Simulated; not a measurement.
A (110) slab of ScAl (Pm-3m (No. 221)), 5 planes, outer planes ScAl (top) and ScAl (bottom), with 10 atoms (Sc5Al5) in a surface cell of A = 15.818 Å², as cut from the bulk:

```
CELL_PARAMETERS angstrom
3.34440 0.00000 0.00000
0.00000 4.72970 0.00000
0.00000 0.00000 24.45940
ATOMIC_POSITIONS crystal
Sc 0.50000 0.00000 0.30663
Al 0.00000 0.50000 0.30663
Sc 0.50000 0.50000 0.40332
Al 0.00000 0.00000 0.40332
Sc 0.50000 0.00000 0.50000
Al 0.00000 0.50000 0.50000
Sc 0.50000 0.50000 0.59668
Al 0.00000 0.00000 0.59668
Sc 0.50000 0.00000 0.69337
Al 0.00000 0.50000 0.69337
```

Theory: DFT PBEsol, scalar-relativistic, plane waves, PAW. Cutoff 420 eV; k points 10×7×1 on the computed 10-atom cell (Γ-centred); Gaussian smearing, width 0.10 eV; no spin polarisation.

Against the same 10 atoms in the bulk, the slab as cut lies 2.972 eV higher and the relaxed slab 2.912 eV higher.

Question: Work out the surface energy before and after relaxation.

Answer: The slab has two faces, so γ = (E_slab − N·E_bulk)/(2A), the mean of both. As cut: 2.972/(2 × 15.818) = 0.0939 eV/Å², and 1 eV/Å² = 16.02 J/m², so γ = 1.50 J/m². Relaxed: 2.912/(2 × 15.818) = 0.0920 eV/Å² = 1.47 J/m². Relaxation recovers 2 % of the cost of cutting.

Question: What is the ideal work of this cut, per area?

Answer: Griffith's ideal work is 2γ: 3.01 J/m² if the new faces stay rigid, 2.95 J/m² if they relax. One thickness was run, 5 planes, so γ can still shift with it.

Wall times, where recorded: PBEsol cell relaxation (2 atoms), 5.8 s on 2 threads of Arm Neoverse V2; PBEsol single point (2 runs, 2 to 10 atoms), 4.4 to 57 s each on one thread of Intel Xeon Platinum 8259CL (Skylake/Cascade Lake); PBEsol relaxation (10 atoms), 3.9 min on one thread of Intel Xeon Platinum 8259CL (Skylake/Cascade Lake). This isn't a like-for-like benchmark. The hosts were shared with other jobs. The program was a development build.
